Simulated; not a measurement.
## Calculated 27Al NMR of the central transition for BaAlH5

Cell: a Materials Project structure (computed, not necessarily an observed phase), taken as it stands.

Space group Pna2_1 (No. 33); a = 9.2317, b = 7.0613, c = 5.1020 Å.

```
site  Wyckoff  site symmetry       x       y       z
  Ba       4a              1  0.8135  0.3450  0.2541
  Al       4a              1  0.4598  0.6532  0.2288
  H9       4a              1  0.4931  0.5507  0.9105
 H13       4a              1  0.9174  0.6582  0.0252
 H17       4a              1  0.9226  0.7134  0.5003
 H21       4a              1  0.1404  0.8055  0.2335
 H25       4a              1  0.7951  0.9548  0.2144
```

One atom of each set is listed.

The numbers come from a DFT calculation (r2SCAN, plane waves and PAW, scalar-relativistic, 500 eV cutoff, Γ-centred 3×4×6 k-points, Fermi–Dirac smearing 0.02 eV).

27Al has I = 5/2 and Q = 146.6 mb (Pyykkö 2018); at 14.1 T its Larmor frequency is ν₀ = 156.6 MHz. Only the quadrupole interaction is simulated: positions count from each site's isotropic chemical shift, and J coupling is left out, as are shift anisotropy and dipolar coupling, which fast spinning averages.

Problem. Give C_Q, η, the quadrupolar product P_Q = |C_Q|(1 + η²/3)^½, the second-order isotropic shift and the breadth of the pattern (fast magic-angle spinning) for each Al site.

Solution. 

```csv
site,first shell,C_Q (MHz),η,P_Q (MHz),δ_QIS (ppm),breadth (kHz)
Al,6 H at 1.69–1.80 Å,-5.67,0.24,5.73,-8.02,2.86
```

δ_QIS = −(ν_Q²/30ν₀²)[I(I+1) − 3/4](1 + η²/3) × 10⁶ ppm with ν_Q = 3|C_Q|/[2I(2I−1)]; it falls as 1/B₀² in ppm, and the breadth as 1/B₀ in kHz.

With these PAW files V_zz is typically within 2 to 3 % of all-electron values, but misses above 10 % occur on Al.

Timing: the run behind this (28 atoms in its input) took 1.9 min of wall time on one thread of Intel Xeon Platinum 8259CL (Skylake/Cascade Lake), with a peak memory of 1.3 GiB. The command was `dft run input.yaml --threads 1 --pin off --max-ram 2560MiB --backend cpu --events-out ev --progress --plain --runs-dir out`. The host was shared, and the program was a development build.
